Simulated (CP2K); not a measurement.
# TiO (P-6m2) in CP2K: settings compared, part 2 of 3

CP2K 2026.2. Earlier steps stand in the parts before.

## Step 3: Single point, PBEsol

The input, tio_scf.inp:

```
&GLOBAL
  PROJECT tio_scf
  RUN_TYPE ENERGY_FORCE
  PRINT_LEVEL LOW
&END GLOBAL
&FORCE_EVAL
  METHOD QS
  STRESS_TENSOR ANALYTICAL
  &DFT
    BASIS_SET_FILE_NAME BASIS_MOLOPT_UZH
    POTENTIAL_FILE_NAME POTENTIAL_UZH
    &MGRID
      CUTOFF 600
      REL_CUTOFF 60
      NGRIDS 5
    &END MGRID
    &QS
      METHOD GPW
      EPS_DEFAULT 1.0E-10
    &END QS
    &KPOINTS
      SCHEME MONKHORST-PACK 10 10 8
      GAMMA_CENTERED T
      SYMMETRY T
      SYMMETRY_BACKEND SPGLIB
    &END KPOINTS
    &SCF
      SCF_GUESS ATOMIC
      EPS_SCF 1.0E-6
      MAX_SCF 100
      ADDED_MOS 13
      CHOLESKY OFF
      EPS_EIGVAL 1.0E-7
      &DIAGONALIZATION ON
        ALGORITHM STANDARD
      &END DIAGONALIZATION
      &MIXING ON
        METHOD BROYDEN_MIXING
        ALPHA 0.4
        BETA 1.5
        NBUFFER 8
      &END MIXING
      &SMEAR ON
        METHOD GAUSSIAN
        SIGMA [eV] 0.02
      &END SMEAR
    &END SCF
    &XC
      &XC_FUNCTIONAL
        &GGA_X_PBE_SOL
        &END GGA_X_PBE_SOL
        &GGA_C_PBE_SOL
        &END GGA_C_PBE_SOL
      &END XC_FUNCTIONAL
    &END XC
    &PRINT
      &KPOINTS ON
      &END KPOINTS
      &MULLIKEN ON
      &END MULLIKEN
      &MO ON
        ENERGIES T
        OCCUPATION_NUMBERS T
        &EACH
          QS_SCF 0
        &END EACH
        ADD_LAST NUMERIC
      &END MO
      &LOWDIN ON
      &END LOWDIN
      &HIRSHFELD ON
        SHAPE_FUNCTION DENSITY
      &END HIRSHFELD
    &END PRINT
  &END DFT
  &SUBSYS
    &CELL
      A 3.0310000000 0.0000000000 0.0000000000
      B -1.5155000000 2.6249229989 0.0000000000
      C 0.0000000000 0.0000000000 3.2377000000
      PERIODIC XYZ
    &END CELL
    &COORD
      Ti  1.5155000002 0.8749743329 0.0000000000
      O   0.0000000000 0.0000000000 1.6188500000
    &END COORD
    &KIND Ti
      BASIS_SET TZVP-MOLOPT-PBE-GTH-q12
      POTENTIAL GTH-PBE-q12
    &END KIND
    &KIND O
      BASIS_SET TZVP-MOLOPT-PBE-GTH-q6
      POTENTIAL GTH-PBE-q6
    &END KIND
    &PRINT
      &ATOMIC_COORDINATES ON
      &END ATOMIC_COORDINATES
      &CELL ON
      &END CELL
    &END PRINT
  &END SUBSYS
  &PRINT
    &FORCES ON
    &END FORCES
    &STRESS_TENSOR ON
    &END STRESS_TENSOR
  &END PRINT
&END FORCE_EVAL
```

Potentials or basis: POTENTIAL_UZH Ti GTH-PBE-q12, O GTH-PBE-q6; TZVP-MOLOPT-PBE-GTH basis.

On the command line:

```console
OMP_NUM_THREADS=1 cp2k.psmp -i tio_scf.inp -o tio_scf.out
```

tio_scf.out:

```text

 CP2K| version string:                                       CP2K version 2026.2
 CP2K| Input file name                                               tio_scf.inp

 GLOBAL| Force Environment number                                              1
 GLOBAL| Basis set file name                                    BASIS_MOLOPT_UZH
 GLOBAL| Potential file name                                       POTENTIAL_UZH
 GLOBAL| MM Potential file name                                     MM_POTENTIAL
 GLOBAL| Coordinate file name                                      __STD_INPUT__
 GLOBAL| Method name                                                        CP2K
 GLOBAL| Project name                                                    tio_scf
 GLOBAL| Run type                                                   ENERGY_FORCE
 GLOBAL| FFT library                                                       FFTW3
[... 8 lines left out ...]
 GLOBAL| CPU model name                                                  UNKNOWN

 CELL| Volume [angstrom^3]:                                            25.759600
 CELL| Vector a [angstrom]:       3.031     0.000     0.000   |a| =     3.031000
 CELL| Vector b [angstrom]:      -1.516     2.625     0.000   |b| =     3.031000
 CELL| Vector c [angstrom]:       0.000     0.000     3.238   |c| =     3.237700
 CELL| Angle (b,c), alpha [degree]:                                    90.000000
 CELL| Angle (a,c), beta  [degree]:                                    90.000000
 CELL| Angle (a,b), gamma [degree]:                                   120.000000
 CELL| Numerically orthorhombic:                                              NO
 CELL| Periodicity                                                           XYZ

 CELL_REF| Volume [angstrom^3]:                                        25.759600
 CELL_REF| Vector a [angstrom     3.031     0.000     0.000   |a| =     3.031000
 CELL_REF| Vector b [angstrom    -1.516     2.625     0.000   |b| =     3.031000
 CELL_REF| Vector c [angstrom     0.000     0.000     3.238   |c| =     3.237700
 CELL_REF| Angle (b,c), alpha [degree]:                                90.000000
 CELL_REF| Angle (a,c), beta  [degree]:                                90.000000
 CELL_REF| Angle (a,b), gamma [degree]:                               120.000000
 CELL_REF| Numerically orthorhombic:                                          NO
 CELL_REF| Periodicity                                                       XYZ
[... 9 lines left out ...]
 TOTAL NUMBERS AND MAXIMUM NUMBERS

  Total number of            - Atomic kinds:                                   2
                             - Atoms:                                          2
                             - Shell sets:                                     2
                             - Shells:                                        18
                             - Primitive Cartesian functions:                 11
                             - Cartesian basis functions:                     59
                             - Spherical basis functions:                     52

  Maximum angular momentum of- Orbital basis functions:                        3
                             - Local part of the GTH pseudopotential:          2
                             - Non-local part of the GTH pseudopotential:      3

 MODULE QUICKSTEP: ATOMIC COORDINATES IN ANGSTROM

   Atom Kind Element         X             Y             Z       Z(eff)     Mass
      1    1 Ti   22      1.515500      0.874974      0.000000  12.0000  47.8670
      2    2 O     8      0.000000      0.000000      1.618850   6.0000  15.9994

 SCF PARAMETERS         Density guess:                                    ATOMIC
                        --------------------------------------------------------
                        max_scf:                                             100
                        max_scf_history:                                       0
                        max_diis:                                              4
[... 5 lines left out ...]
                        --------------------------------------------------------
                        level_shift [a.u.]:                             0.000000
[... 81 lines left out ...]
     2 Broy./Diag. 0.40E+00     0.14284021       -74.2266624227 -3.61E-02
     3 Broy./Diag. 0.40E+00     0.04885620       -74.3558514586 -1.29E-01
     4 Broy./Diag. 0.40E+00     0.02413157       -74.1094884516  2.46E-01
     5 Broy./Diag. 0.40E+00     0.01564942       -73.9601564994  1.49E-01
     6 Broy./Diag. 0.40E+00     0.00954409       -74.0083949636 -4.82E-02
     7 Broy./Diag. 0.40E+00     0.00147806       -74.0287447144 -2.03E-02
     8 Broy./Diag. 0.40E+00     0.00074020       -74.0265468538  2.20E-03
     9 Broy./Diag. 0.40E+00     0.00014384       -74.0264049851  1.42E-04
    10 Broy./Diag. 0.40E+00     0.00008160       -74.0266331493 -2.28E-04
    11 Broy./Diag. 0.40E+00     0.00002829       -74.0267081581 -7.50E-05
    12 Broy./Diag. 0.40E+00     0.00000581       -74.0266585639  4.96E-05
    13 Broy./Diag. 0.40E+00     0.00000848       -74.0266864856 -2.79E-05
    14 Broy./Diag. 0.40E+00     0.00000181       -74.0266935546 -7.07E-06
    15 Broy./Diag. 0.40E+00     0.00000597       -74.0266939004 -3.46E-07
    16 Broy./Diag. 0.40E+00     0.00000057       -74.0266931941  7.06E-07

  *** SCF run converged in    16 steps ***

  Electronic density on regular grids:        -17.9999999981        0.0000000019
  Core density on regular grids:               17.9999999994       -0.0000000006
  Total charge density on r-space grids:        0.0000000013
  Total charge density g-space grids:           0.0000000013

  Overlap energy of the core charge distribution:               0.00000000000000
  Self energy of the core charge distribution:               -148.16776588002651
  Core Hamiltonian energy:                                     38.40590434427252
  Hartree energy:                                              46.30602398799275
  Exchange-correlation energy:                                -10.57085461936184
  Smearing free energy correction:                             -0.00000102700705
  Fermi energy:                                                 0.35860226562335

  Total energy:                                               -74.02669319413035
  Total energy (extrapolated to sigma->0):                    -74.02669268062682

 MO| EIGENVALUES AND OCCUPATION NUMBERS FOR K POINT 1
 MO|
 MO|  Index      Eigenvalue [a.u.]        Eigenvalue [eV]             Occupation
 MO|      1              -1.766330             -48.064274               2.000000
 MO|      2              -0.900560             -24.505479               2.000000
 MO|      3              -0.897486             -24.421828               2.000000
 MO|      4              -0.891983             -24.272088               2.000000
 MO|      5              -0.334878              -9.112492               2.000000
 MO|      6               0.130581               3.553278               2.000000
[... 391 lines left out ...]
 MO|     21               1.260173              34.291051               0.000000
 MO|     22               1.319560              35.907059               0.000000
 MO| Sum:                                                              18.000000
 MO| E(Fermi):            0.358602 a.u.          9.758064 eV
 MO| Band gap:            0.081924 a.u.          2.229268 eV

 [... the levels of further k-points ...]

 !-----------------------------------------------------------------------------!
                     Mulliken Population Analysis

 #  Atom  Element  Kind  Atomic population                           Net charge
       1     Ti       1         11.036381                              0.963619
       2     O        2          6.963619                             -0.963619
 # Total charge                             18.000000                 -0.000000

 !-----------------------------------------------------------------------------!

 !-----------------------------------------------------------------------------!
                           Hirshfeld Charges

  #Atom  Element  Kind  Ref Charge     Population                    Net charge
      1       Ti     1      12.000         11.782                         0.218
      2       O      2       6.000          6.218                        -0.218

  Total Charge                                                           -0.000
 !-----------------------------------------------------------------------------!

 LOWDIN POPULATION ANALYSIS

 #  Atom  Element  Kind  Atomic population                           Net charge
       1     Ti       1         12.545718                             -0.545718
       2     O        2          5.454282                              0.545718
 # Total charge                             18.000000                  0.000000

 ENERGY| Total FORCE_EVAL ( QS ) energy [hartree]            -74.026693322786798

 FORCES| Atomic forces [hartree/bohr]
 FORCES|   Atom     x               y               z               |f|
 FORCES|      1 -1.25571456E-06  9.93248974E-07 -9.05928654E-15   1.60105046E-06
 FORCES|      2 -3.60739002E-04  2.75298287E-04 -5.86766473E-13   4.53786045E-04
 FORCES| Sum    -3.61994717E-04  2.76291536E-04 -5.95825759E-13
 FORCES| Total atomic force                                       4.55386855E-04

 STRESS| Analytical stress tensor [bar]
 STRESS|                        x                   y                   z
 STRESS|      x       -3.31398908659E+05  -6.56501475106E+00  -5.88239110905E-09
 STRESS|      y       -6.56501475106E+00  -3.31407773458E+05   8.44649438448E-09
 STRESS|      z       -5.88239110905E-09   8.44649438448E-09  -5.30069197367E+05
 STRESS| 1/3 Trace                                            -3.97625293161E+05
 STRESS| Determinant                                          -5.82165322535E+16

 STRESS| Eigenvectors and eigenvalues of the analytical stress tensor [bar]
 STRESS|                        1                   2                   3
 STRESS| Eigenvalues  -5.30069197367E+05  -3.31411262269E+05  -3.31395419847E+05
 STRESS|      x           0.000000000000      0.469275594609      0.883051763095
 STRESS|      y          -0.000000000000      0.883051763095     -0.469275594609
 STRESS|      z           1.000000000000      0.000000000000     -0.000000000000
```

Results:

```yaml
Free_energy: -2014.3688 eV
Pressure: -39.8 GPa
Largest_force: 0.023 eV/Å
Band_gap_on_the_k_mesh: 0.02 eV, direct
Mulliken_charges: Ti +0.96; O -0.96 e
Hirshfeld_charges: Ti +0.22; O -0.22 e
```

Forces on the atoms (eV/Å):
```
Ti   0.000  0.000  0.000
O   -0.019  0.014  0.000
```

Stress tensor (GPa, compression positive):
```
-33.14   0.00   0.00
  0.00 -33.14   0.00
  0.00   0.00 -53.01
```

Levels at points of the mesh, in eV from the valence-band top:
```csv
k point,band 6,band 7,band 8,band 9,band 10,band 11,band 12,band 13
"(0.00, 0.00, 0.00)",-4.51,-3.87,-3.87,-2.46,0.44,0.96,0.96,1.42
"(0.00, 0.00, 0.50)",-7.45,-3.64,-3.64,0.00,0.02,0.02,1.51,1.51
"(0.00, 0.50, 0.00)",-6.85,-5.09,-3.89,-1.71,1.07,1.42,1.80,2.13
"(0.00, 0.50, 0.50)",-6.14,-6.06,-4.61,-0.86,0.90,1.82,2.10,2.35
```

Caveat: Mulliken charges move with the basis; the pressure on the cell as given is tens of GPa; the potentials were made for another functional, which shifts forces and pressure; the basis of atomic orbitals isn't converged, which shifts pressures, moduli and gaps.

## Step 4: Single point, r2SCAN+rVV10

Edit tio_scf.inp of step 3 so:

```diff
@@ -12,3 +12,3 @@
     &MGRID
-      CUTOFF 600
+      CUTOFF 850
       REL_CUTOFF 60
@@ -44,3 +44,3 @@
         METHOD GAUSSIAN
-        SIGMA [eV] 0.02
+        SIGMA [eV] 0.01
       &END SMEAR
@@ -49,7 +49,16 @@
       &XC_FUNCTIONAL
-        &GGA_X_PBE_SOL
-        &END GGA_X_PBE_SOL
-        &GGA_C_PBE_SOL
-        &END GGA_C_PBE_SOL
+        &MGGA_X_R2SCAN
+        &END MGGA_X_R2SCAN
+        &MGGA_C_R2SCAN
+        &END MGGA_C_R2SCAN
       &END XC_FUNCTIONAL
+      &VDW_POTENTIAL
+        POTENTIAL_TYPE NON_LOCAL
+        &NON_LOCAL
+          TYPE RVV10
+          PARAMETERS 11.95 0.0093
+          KERNEL_FILE_NAME rVV10_kernel_table.dat
+          CUTOFF 300
+        &END NON_LOCAL
+      &END VDW_POTENTIAL
     &END XC
@@ -68,7 +77,2 @@
       &END MO
-      &LOWDIN ON
-      &END LOWDIN
-      &HIRSHFELD ON
-        SHAPE_FUNCTION DENSITY
-      &END HIRSHFELD
     &END PRINT
@@ -83,12 +87,13 @@
     &COORD
-      Ti  1.5155000002 0.8749743329 0.0000000000
-      O   0.0000000000 0.0000000000 1.6188500000
+      SCALED
+      Ti  0.6666666667 0.3333333333 0.0000000000
+      O   0.0000000000 0.0000000000 0.5000000000
     &END COORD
     &KIND Ti
-      BASIS_SET TZVP-MOLOPT-PBE-GTH-q12
-      POTENTIAL GTH-PBE-q12
+      BASIS_SET TZVP-MOLOPT-SCAN-GTH-q12
+      POTENTIAL GTH-SCAN-q12
     &END KIND
     &KIND O
-      BASIS_SET TZVP-MOLOPT-PBE-GTH-q6
-      POTENTIAL GTH-PBE-q6
+      BASIS_SET TZVP-MOLOPT-SCAN-GTH-q6
+      POTENTIAL GTH-SCAN-q6
     &END KIND
@@ -99,2 +104,4 @@
       &END CELL
+      &SYMMETRY ON
+      &END SYMMETRY
     &END PRINT
```

Potentials or basis: POTENTIAL_UZH Ti GTH-SCAN-q12, O GTH-SCAN-q6; TZVP-MOLOPT-SCAN-GTH basis.

On the command line:

```console
OMP_NUM_THREADS=1 cp2k.psmp -i tio_scf.inp -o tio_scf.out
```

Results (log left out):

```
Free energy            : -2013.9667 eV
Pressure               : -40.3 GPa
Largest force          : 0.032 eV/Å
Band gap on the k mesh : 0.17 eV, direct
Mulliken charges       : Ti +1.04; O -1.04 e
```

Forces in eV/Å, atoms in the order of the input:
```
Ti   0.000  0.000  0.000
O   -0.001 -0.014 -0.028
```

Stress tensor (GPa, compression positive):
```
-32.95   0.00   0.00
  0.00 -32.95   0.00
  0.00   0.00 -54.98
```

Levels at points of the mesh, in eV from the valence-band top:
```tsv
k point	band 5	band 6	band 7	band 8	band 9	band 10	band 11	band 12	band 13	band 14
(0.00, 0.00, 0.00)	-20.77	-4.60	-3.95	-3.95	-2.42	0.98	1.11	1.11	1.83	1.83
(0.00, 0.00, 0.50)	-20.27	-7.54	-3.71	-3.71	0.00	0.17	0.17	1.92	1.92	6.04
(0.00, 0.50, 0.00)	-20.03	-6.91	-5.15	-3.98	-1.64	1.48	1.58	2.20	2.29	4.95
(0.00, 0.50, 0.50)	-20.01	-6.20	-6.12	-4.66	-0.85	1.33	1.88	2.26	2.75	6.59
```

Caveat: Mulliken charges move with the basis; the pressure on the cell as given is tens of GPa; the basis of atomic orbitals isn't converged, which shifts pressures, moduli and gaps. r2SCAN opens gaps a little over a GGA but as a rule still falls short of measured ones.

[end of part 2 of 3]
